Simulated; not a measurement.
Clean, relaxed (111) surface of Si, space group Fd-3m (No. 227) (top face towards +c; atoms held fixed, by place in the list: 1, 2, 3, 4, 5, 6, 7, 8, 9, 10, 11, 12):

```xyz
24
Lattice="7.6672 0.0000 0.0000 -3.8336 6.6400 0.0000 0.0000 0.0000 24.0428" Properties=species:S:1:pos:R:3 pbc="T T T"
Si    3.8336    2.2133    8.5000
Si    1.9168    5.5333    8.5000
Si    0.0000    2.2133    8.5000
Si   -1.9168    5.5333    8.5000
Si    1.9168    3.3200    9.2825
Si    3.8336    0.0000    9.2825
Si   -1.9168    3.3200    9.2825
Si    0.0000    0.0000    9.2825
Si   -1.9168    3.3200   11.6301
Si    0.0000    0.0000   11.6301
Si    1.9168    3.3200   11.6301
Si    3.8336    0.0000   11.6301
Si    3.8336    4.4267   12.3898
Si    5.7504    1.1067   12.3898
Si    0.0000    4.4267   12.3898
Si    1.9168    1.1067   12.3898
Si    0.0000    4.4267   14.7932
Si    1.9168    1.1067   14.7932
Si    3.8336    4.4267   14.7932
Si    5.7504    1.1067   14.7932
Si   -1.9168    5.5333   15.4750
Si    0.0000    2.2133   15.4750
Si    1.9168    5.5333   15.4750
Si    3.8336    2.2133   15.4750
```

These are results of DFT PBE+D3(BJ), scalar-relativistic, plane waves, PAW, not measurements. Plane waves to 420 eV, a k mesh through Γ of 6×6×1 on the computed 24-atom cell and Gaussian smearing (0.05 eV); no spin polarisation. The cell repeats along c with a dipole correction in the vacuum.

With the adsorbate the run is spin-polarised, so any moments that the slab's own atoms take up count into E_ads.

The adsorption energy is E(slab + adsorbate) − E(slab) − E(free adsorbate, spin-polarised where open-shell). With the adsorbate the cell is lengthened along c to keep the vacuum.

Problem. Cu (atom) is put at the hollow (Si-Si-Si) at (0.50, 0.50) site, one adsorbate per 50.9 Å². What structure does it relax to?

Solution. E_ads = -3.62 eV. Contacts: Cu–Si 2.40 Å, Cu–Si 2.40 Å, Cu–Si 2.40 Å, Cu–Si 2.96 Å.

```
Si Cu
1.0
     7.66719    0.00000    0.00000
    -3.83359    6.63998    0.00000
     0.00000    0.00000   26.04276
Si Cu
24 1
Direct
  0.66667 0.33333 0.32639
  0.66667 0.83333 0.32639
  0.16667 0.33333 0.32639
  0.16667 0.83333 0.32639
  0.50000 0.50000 0.35643
  0.50000 0.00000 0.35643
  0.00000 0.50000 0.35643
  0.00000 0.00000 0.35643
  0.00000 0.50000 0.44658
  0.00000 0.00000 0.44658
  0.50000 0.50000 0.44658
  0.50000 0.00000 0.44658
  0.83478 0.66739 0.47435
  0.83333 0.16667 0.48027
  0.33261 0.66739 0.47435
  0.33261 0.16522 0.47435
  0.33062 0.66938 0.56478
  0.33062 0.16123 0.56478
  0.83877 0.66938 0.56478
  0.83333 0.16667 0.57590
  0.16667 0.83333 0.59614
  0.17837 0.33919 0.59639
  0.66081 0.82163 0.59639
  0.66081 0.33919 0.59639
  0.50000 0.50000 0.63835
```

Each end is the local minimum or symmetric point that its start leads to. The slab is only 7.0 Å thick, so the energies aren't converged with thickness.

For at least one of the starts the bottom face's work function also shifts by over 0.1 eV: the slab is too thin to screen the adsorbate, so the work functions aren't converged with thickness.

Wall time of the runs, where recorded: PBE+D3(BJ) cell relaxation (2 atoms), 4.2 s on 2 threads of AMD EPYC 7R43 (Zen 3); PBE+D3(BJ) single point, 49 s on one thread (processor not recorded); PBE+D3(BJ) relaxation (3 runs, 24 to 25 atoms), 50 s to 3.9 min each on 4 threads of Intel Xeon 6975P-C (Granite Rapids). Launch command of the longest: `dft run input.yaml --threads 4 --pin off --max-ram 10240MiB --backend cpu --events-out ev --progress --plain --runs-dir out`. Each time covers all that its run computed. Some hosts were shared, and the program was a development build.
